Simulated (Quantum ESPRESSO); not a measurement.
# BaFeO3 under changes of volume

One of the cells (12.993 Å³/atom); the others are scaled copies at fixed shape and fractional positions:

```xyz
5
Lattice="4.0200 0.0000 0.0000 0.0000 4.0200 0.0000 0.0000 0.0000 4.0200" Properties=species:S:1:pos:R:3 pbc="T T T"
Ba    0.0000    0.0000    0.0000
Fe    2.0100    2.0100    2.0100
O     2.0100    0.0000    2.0100
O     0.0000    2.0100    2.0100
O     2.0100    2.0100    0.0000
```

* Program: Quantum ESPRESSO 7.5
* Functional: PBEsol
* Potentials or basis: GBRV 1.5 PBEsol
* Cutoff: 762 eV
* Density cutoff: 6095 eV
* k mesh: 7 × 7 × 7
* Occupations: fermi-dirac, width 0.05 eV
* Spin: collinear spin, ferromagnetic start
* Starting moments: [0.0, 3.0, 0.0, 0.0, 0.0] μB

| volume (Å³/atom) | energy over the lowest point (meV/atom) | pressure (GPa) | moment (μB per cell) |
| --- | --- | --- | --- |
| 12.213 | 0.00 | -3.5 | 3.83 |
| 12.473 | 7.69 | -6.4 | 3.85 |
| 12.733 | 19.89 | -9.0 | 3.86 |
| 12.993 | 36.13 | -11.3 | 3.87 |
| 13.253 | ? | ? | ? |
| 13.513 | 78.99 | -15.1 | 3.90 |
| 13.773 | 104.72 | -16.6 | 3.92 |

Task: What does the run at 13.253 Å³/atom give?

Result: Energy over the lowest point 55.98 meV/atom; pressure -13.3 GPa; moment 3.88 μB per cell.

Worked out: A Birch-Murnaghan fit of order 3 (a polynomial in V^(-2/3)) to the other rows has its minimum at 11.97 Å³/atom, just outside them, with B0 = V·E''(V) = 164 GPa and B' = 4.7. It gives 55.98 meV/atom at 13.253 Å³/atom, against the run's 55.98, and -dE/dV = -13.2 GPa, against -13.3. A straight line through the other rows of the moment, of slope 0.0547 μB per Å³/atom, gives 3.89 μB, against the run's 3.88.

Energies are extrapolated to zero smearing.

Caveats: a cell with one magnetic atom can't hold antiferromagnetic order, which such compounds often take.

Run times: 7 timed runs behind this (PBEsol single point; inputs of 5 atoms) took 60 to 75 s of wall time each (median 69 s), on 2 MPI ranks of Arm Neoverse V1. Launch command: `OMP_NUM_THREADS=1 mpirun -n 2 pw.x -nk 2 -in pw.in > pw.out`. The hosts were shared, so the times are rough.
